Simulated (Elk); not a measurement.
# O K-edge absorption of ZrO

```xyz
2
Lattice="0.0000 2.3100 2.3100 2.3100 0.0000 2.3100 2.3100 2.3100 0.0000" Properties=species:S:1:pos:R:3 pbc="T T T"
Zr    0.0000    0.0000    0.0000
O     2.3100    2.3100    2.3100
```

Atom numbers follow the list: Zr1, O2.

The geometry is COD entry 9008779, unchecked; take it as a test cell.

These are results of DFT, PBE, all-electron APW+lo, Dirac cores, scalar-relativistic bands in Elk 11.2.3 with local patches, not measurements.

The runs use a Γ-centred 9×9×9 k mesh, Fermi–Dirac smearing of 0.272 eV, R·Kmax = 8 on the mean sphere radius, lmax = 10, no spin polarisation; no run of a second program bears this one out, and levels, gaps and moments can depend on Elk's basis and start.

The O 1s shell is put among the bands by a local orbital, and Im ε is summed over dipole transitions between independent particles: no core hole and no many-body shifts, Lorentzian width 0.27 eV, then smoothed by a Gaussian of σ = 0.45 eV. The mean is that of the xx, yy and zz components. Energies count from the threshold (the core level to the lowest empty state), 509 eV on the Kohn–Sham scale; measured edges lie higher. Heights depend on the basis, and the smearing of the occupations adds weight just under the threshold. Peak positions grow less certain, by 1 to 2 eV, past some 12 eV over an onset, and fine ripples come from the finite k mesh.

Intensity scaled to 100 at the maximum of the mean:

| E − threshold (eV) | mean |
| --- | --- |
| -1.4 | 6 |
| -0.8 | 14 |
| -0.1 | 31 |
| 0.5 | 57 |
| 1.1 | 80 |
| 1.8 | 81 |
| 2.4 | 73 |
| 3.0 | 69 |
| 3.7 | 68 |
| 4.3 | 80 |
| 5.0 | 99 |
| 5.6 | 89 |
| 6.2 | 60 |
| 6.9 | 43 |
| 7.5 | 37 |
| 8.1 | 30 |
| 8.8 | 42 |
| 9.4 | 55 |
| 10.0 | 50 |
| 10.7 | 38 |
| 11.3 | 31 |
| 11.9 | 27 |
| 12.6 | 25 |
| 13.2 | 29 |
| 13.8 | 37 |
| 14.5 | 29 |
| 15.1 | 16 |
| 15.7 | 9 |
| 16.4 | 7 |
| 17.0 | 10 |
| 17.7 | 15 |

Task: List the distinct peaks of the mean spectrum (prominence of 5 units or more within this range), on the full energy grid.

Result: 1.5 eV (83), 5.1 eV (100), 9.6 eV (55), 13.8 eV (37).

Timing: the Elk run behind this (2 atoms in its input) took 60 s of wall time on one thread (processor not recorded). The command was `OMP_NUM_THREADS=1 elk`.
